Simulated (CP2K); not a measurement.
## YSb under changes of volume

One of the cells (29.647 Å³/atom); the others are scaled copies at fixed shape and fractional positions:

```
Sb Y
1.0
     4.37699    0.00000    0.00000
     2.18850    3.79059    0.00000
     2.18850    1.26353    3.57380
Sb Y
1 1
Direct
  0.00000 0.00000 0.00000
  0.50000 0.50000 0.50000
```

| Property | Result |
| --- | --- |
| Program | CP2K 2026.2 |
| Functional | LDA |
| Potentials or basis | GTH_POTENTIALS Sb GTH-PADE-q5, Y GTH-PADE-q11; TZVP-MOLOPT-PBE-GTH basis |
| Density cutoff | 6123 eV |
| k mesh | 8 × 8 × 8 |
| Occupations | fermi-dirac, width 0.01 eV |
| Spin | no spin polarisation |

```csv
volume (Å³/atom),energy over the lowest point (meV/atom),pressure (GPa)
27.868,0.00,-0.3
28.461,?,?
29.054,12.62,-3.0
29.647,25.81,-4.1
30.240,42.97,-5.1
30.833,63.69,-6.0
31.426,87.61,-6.9
```

Q: What does the run at 28.461 Å³/atom give?

A: Energy over the lowest point 3.84 meV/atom; pressure -1.7 GPa.

Worked out: A Birch-Murnaghan fit of order 3 (a polynomial in V^(-2/3)) to the other rows has its minimum at 27.74 Å³/atom, just outside them, with B0 = V·E''(V) = 71 GPa and B' = 4.1. It gives 3.85 meV/atom at 28.461 Å³/atom, against the run's 3.84, and -dE/dV = -1.7 GPa, against -1.7.

Energies are extrapolated to zero smearing.

Caveats: the basis of atomic orbitals isn't converged, which shifts pressures, moduli and gaps.

Run times: 7 timed runs behind this (LDA single point; inputs of 2 atoms) needed 42 to 55 s of wall time each (median 51 s), on one thread of Arm Neoverse V2. Launch command: `OMP_NUM_THREADS=1 cp2k.psmp -i ysb_eos.inp -o ysb_eos.out`. The hosts were shared with other jobs.
